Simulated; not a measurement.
# TlBr (Pm-3m): a series of runs, part 2 of 2

The steps go on from the part before.

### 3 Single point, HF, 29.63 Å³/atom (volume scaled by 0.94)

File input.yaml:

```yaml
crystal:
  lattice:
    - [3.8987527127, 0.0, 0.0]
    - [0.0, 3.8987527127, 0.0]
    - [0.0, 0.0, 3.8987527127]
  atoms:
    - { symbol: Tl, position: [0.0, 0.0, 0.0] }
    - { symbol: Br, position: [0.5, 0.5, 0.5] }
hamiltonian:
  xc: hf
  pseudopotentials: { kind: paw }
kpoints:
  mp_grid: { grid: [4, 4, 4] }
scf:
  occupations: { method: fermi_dirac, width: 0.05 }
output:
  forces: true
  stress: true
  eigenvalues: true
  write_density: true
  write_potential: true
  elf: true
  volumetric_format: npy
```

Potentials or basis: built-in PAW.

The run is started by

```bash
> dft run input.yaml --threads 2 --pin off --max-ram 5632MiB --backend cpu --events-out ev --progress --plain --runs-dir out
```

The log of the run:

```text
Warning: output.stress: scf.convergence.dr2_threshold = 1e-7 eV (the SCF's general default) is looser than the 2e-10 eV advised for a printed stress (1e-10 eV for each atom of the cell: 2). What an SCF threshold leaves in a stress goes as its square root, and in the free energy as the threshold itself, and one threshold admits the most on a small cell: of the crystals measured, under no hybrid functional and no lock of the moments, on runs that ended without the residual-converged pass, on stresses that held no estimate of that error, the worst erred by over 100 MPa in a component at 1e-7 eV an atom and by under 5 at 1e-10. Set scf.convergence.dr2_threshold to 2e-10 eV or tighter. The threshold is an SCF's pass mark: one that does not reach it within its budget of iterations ends unconverged, or closes short of it on a stop that the run arms, and scf.convergence.dr2_threshold's page says what that costs each kind of run
Warning: output.stress: scf.exx.energy_threshold = 1e-6 eV is looser than the 2e-8 eV advised for a stress under a hybrid functional (1e-8 eV for each atom of the cell: 2). Every SCF of the exchange loop can meet its threshold on dr2 while the loop round them stops early: no threshold on dr2 bounds what that leaves in the stress. Set scf.exx.energy_threshold to 2e-8 eV or tighter. The threshold is the loop's pass mark: a loop that does not reach it within its budget of cycles ends unconverged, and scf.exx.energy_threshold's page has the law
Warning: RAYON_NUM_THREADS=2 ignored (pool sized by the plan → 2); use --threads N
Engine: dft, x86_64-unknown-linux-gnu
Pseudopotentials: kind: paw
[... 96 lines left out ...]
        8.667884      -0.000000       0.000000
        0.000000       8.667884      -0.000000
        0.000000      -0.000000       8.667884
  P = ⅓ Tr σ = 8.6679 GPa (86.679 kbar)
--- Band table (eV; the first three rows and the last of 10) ---
  k-point 0: bands = ["-15.9520", "-11.8496", "-11.8496", "-11.6741", "-11.6741", "-11.6741", "-1.6876", "0.8400", "0.8400", "0.8400", "17.1889", "17.1889", "18.6892", "18.6892"]
  k-point 1: bands = ["-15.7486", "-11.8438", "-11.7697", "-11.7143", "-11.7143", "-11.6706", "-3.2054", "1.1715", "1.1715", "2.3599", "14.3394", "17.4207", "17.4207", "17.6325"]
  k-point 2: bands = ["-15.5255", "-11.8380", "-11.7542", "-11.7542", "-11.6948", "-11.6670", "-4.2845", "1.5336", "1.5336", "4.0111", "11.4797", "16.2926", "16.2926", "18.3260"]
  k-point 9: bands = ["-14.9693", "-11.8519", "-11.8519", "-11.8519", "-11.5669", "-11.5669", "-0.1412", "-0.1412", "-0.1412", "1.2948", "11.5044", "11.5044", "11.5044", "25.1031"]
```

Run time: 12 s. Hardware: 2 threads of Intel Xeon at 2.60GHz (Ice Lake), shared host; peak memory 0.84 GiB.

Results:

```
Free energy            : -14056.7874 eV
Pressure               : 8.7 GPa
Band gap on the k mesh : 7.47 eV, direct
```

Caveat: spin-orbit coupling is left out, which as a rule narrows the gap of such compounds by several tenths of an eV; the PAW data sets come from PBE, with cores solved anew for the run's functional, which leaves a small shift of forces and pressure; the thresholds are loose for stress.

### 4 Single point, HF, 30.26 Å³/atom (volume scaled by 0.96)

input.yaml: that of step 3 with these lines changed.

```diff
@@ -2,5 +2,5 @@
   lattice:
-    - [3.8987527127, 0.0, 0.0]
-    - [0.0, 3.8987527127, 0.0]
-    - [0.0, 0.0, 3.8987527127]
+    - [3.9262096223, 0.0, 0.0]
+    - [0.0, 3.9262096223, 0.0]
+    - [0.0, 0.0, 3.9262096223]
   atoms:
```

The run is started by

```bash
> dft run input.yaml --threads 2 --pin off --max-ram 5632MiB --backend cpu --events-out ev --progress --plain --runs-dir out
```

Run time: 12 s. Hardware: 2 threads of Intel Xeon at 2.60GHz (Ice Lake), shared host; peak memory 0.87 GiB.

It converged, with:

```
Free energy            : -14056.8514 eV
Pressure               : 7.7 GPa
Band gap on the k mesh : 7.56 eV, direct
```

Caveat: spin-orbit coupling is left out, which as a rule narrows the gap of such compounds by several tenths of an eV; the PAW data sets come from PBE, with cores solved anew for the run's functional, which leaves a small shift of forces and pressure; the thresholds are loose for stress.

### 5 Single point, HF, 30.89 Å³/atom (volume scaled by 0.98)

input.yaml: that of step 4 with these lines changed.

```diff
@@ -2,5 +2,5 @@
   lattice:
-    - [3.9262096223, 0.0, 0.0]
-    - [0.0, 3.9262096223, 0.0]
-    - [0.0, 0.0, 3.9262096223]
+    - [3.9532877857, 0.0, 0.0]
+    - [0.0, 3.9532877857, 0.0]
+    - [0.0, 0.0, 3.9532877857]
   atoms:
```

The run is started by

```bash
> dft run input.yaml --threads 2 --pin off --max-ram 5632MiB --backend cpu --events-out ev --progress --plain --runs-dir out
```

Wall time 14 s (2 threads of Intel Xeon at 2.60GHz (Ice Lake), shared host); peak memory 0.93 GiB.

The run converged. Its results:

```
Free energy            : -14056.9089 eV
Pressure               : 6.8 GPa
Band gap on the k mesh : 7.65 eV, direct
```

Caveat: spin-orbit coupling is left out, which as a rule narrows the gap of such compounds by several tenths of an eV; the PAW data sets come from PBE, with cores solved anew for the run's functional, which leaves a small shift of forces and pressure; the thresholds are loose for stress.

### 6 Single point, HF, 31.52 Å³/atom

File input.yaml:

```yaml
crystal:
  lattice:
    - [3.98, 0.0, 0.0]
    - [0.0, 3.98, 0.0]
    - [0.0, 0.0, 3.98]
  atoms:
    - { symbol: Tl, position: [0.0, 0.0, 0.0] }
    - { symbol: Br, position: [0.5, 0.5, 0.5] }
hamiltonian:
  xc: hf
  pseudopotentials: { kind: paw }
kpoints:
  mp_grid: { grid: [4, 4, 4] }
scf:
  occupations: { method: fermi_dirac, width: 0.05 }
output:
  forces: true
  stress: true
  eigenvalues: true
```

Potentials or basis: built-in PAW.

The run is started by

```bash
> dft run input.yaml --threads 2 --pin off --max-ram 5632MiB --backend cpu --events-out ev --progress --plain --runs-dir out
```

Run time: 15 s. Hardware: 2 threads of Intel Xeon at 2.60GHz (Ice Lake), shared host; peak memory 0.93 GiB.

Results (log left out):

```
Free energy            : -14056.9592 eV
Pressure               : 6.0 GPa
Band gap on the k mesh : 7.73 eV, direct
```

Caveat: spin-orbit coupling is left out, which as a rule narrows the gap of such compounds by several tenths of an eV; the PAW data sets come from PBE, with cores solved anew for the run's functional, which leaves a small shift of forces and pressure; the thresholds are loose for stress.

### 7 Single point, HF, 32.15 Å³/atom (volume scaled by 1.02)

input.yaml: that of step 6 with these lines changed.

```diff
@@ -2,5 +2,5 @@
   lattice:
-    - [3.98, 0.0, 0.0]
-    - [0.0, 3.98, 0.0]
-    - [0.0, 0.0, 3.98]
+    - [4.006358384, 0.0, 0.0]
+    - [0.0, 4.006358384, 0.0]
+    - [0.0, 0.0, 4.006358384]
   atoms:
```

The run is started by

```bash
> dft run input.yaml --threads 2 --pin off --max-ram 5632MiB --backend cpu --events-out ev --progress --plain --runs-dir out
```

It took 14 s on 2 threads of Intel Xeon at 2.60GHz (Ice Lake), shared host; peak memory 0.94 GiB.

The run converged. Its results:

```
Free energy            : -14057.0036 eV
Pressure               : 5.3 GPa
Band gap on the k mesh : 7.81 eV, direct
```

Caveat: spin-orbit coupling is left out, which as a rule narrows the gap of such compounds by several tenths of an eV; the PAW data sets come from PBE, with cores solved anew for the run's functional, which leaves a small shift of forces and pressure; the thresholds are loose for stress.

### 8 Single point, HF, 32.78 Å³/atom (volume scaled by 1.04)

input.yaml: that of step 7 with these lines changed.

```diff
@@ -2,5 +2,5 @@
   lattice:
-    - [4.006358384, 0.0, 0.0]
-    - [0.0, 4.006358384, 0.0]
-    - [0.0, 0.0, 4.006358384]
+    - [4.0323744272, 0.0, 0.0]
+    - [0.0, 4.0323744272, 0.0]
+    - [0.0, 0.0, 4.0323744272]
   atoms:
```

The run is started by

```bash
> dft run input.yaml --threads 2 --pin off --max-ram 5632MiB --backend cpu --events-out ev --progress --plain --runs-dir out
```

Wall time 14 s (2 threads of Intel Xeon at 2.60GHz (Ice Lake), shared host); peak memory 0.94 GiB.

It converged, with:

| Item | Value |
| --- | --- |
| Free energy | -14057.0423 eV |
| Pressure | 4.6 GPa |
| Band gap on the k mesh | 7.88 eV, direct |

Caveat: spin-orbit coupling is left out, which as a rule narrows the gap of such compounds by several tenths of an eV; the PAW data sets come from PBE, with cores solved anew for the run's functional, which leaves a small shift of forces and pressure; the thresholds are loose for stress.

### 9 Single point, HF, 33.41 Å³/atom (volume scaled by 1.06)

input.yaml: that of step 8 with these lines changed.

```diff
@@ -2,5 +2,5 @@
   lattice:
-    - [4.0323744272, 0.0, 0.0]
-    - [0.0, 4.0323744272, 0.0]
-    - [0.0, 0.0, 4.0323744272]
+    - [4.0580590332, 0.0, 0.0]
+    - [0.0, 4.0580590332, 0.0]
+    - [0.0, 0.0, 4.0580590332]
   atoms:
```

Potentials or basis: built-in PAW.

The run is started by

```bash
> dft run input.yaml --threads 2 --pin off --max-ram 5632MiB --backend cpu --events-out ev --progress --plain --runs-dir out
```

Run time: 14 s. Hardware: 2 threads of Intel Xeon at 2.60GHz (Ice Lake), shared host; peak memory 0.96 GiB.

The run converged. Its results:

| Quantity | Value |
| --- | --- |
| Free energy | -14057.0760 eV |
| Pressure | 4.0 GPa |
| Band gap on the k mesh | 7.96 eV, direct |

Caveat: spin-orbit coupling is left out, which as a rule narrows the gap of such compounds by several tenths of an eV; the PAW data sets come from PBE, with cores solved anew for the run's functional, which leaves a small shift of forces and pressure; the thresholds are loose for stress.

### 10 Equation of state, HF

This step only gathers the single runs of the series.

What came out:

* Equilibrium volume: outside the volumes run

Energy against volume, from the lowest point:
```
volume (Å³/atom)  energy (meV/atom)
          29.631             144.29
          30.262             112.31
          30.892              83.55
          31.522              58.40
          32.153              36.23
          32.783              16.88
          33.414               0.00
```

Caveat: the k mesh is coarse (spacing up to 0.39 Å⁻¹), so the values aren't converged, least of all with exact exchange; the potentials were made for another functional, which shifts forces and pressure. The run has no spin-orbit coupling, so splittings on Tl are missing.
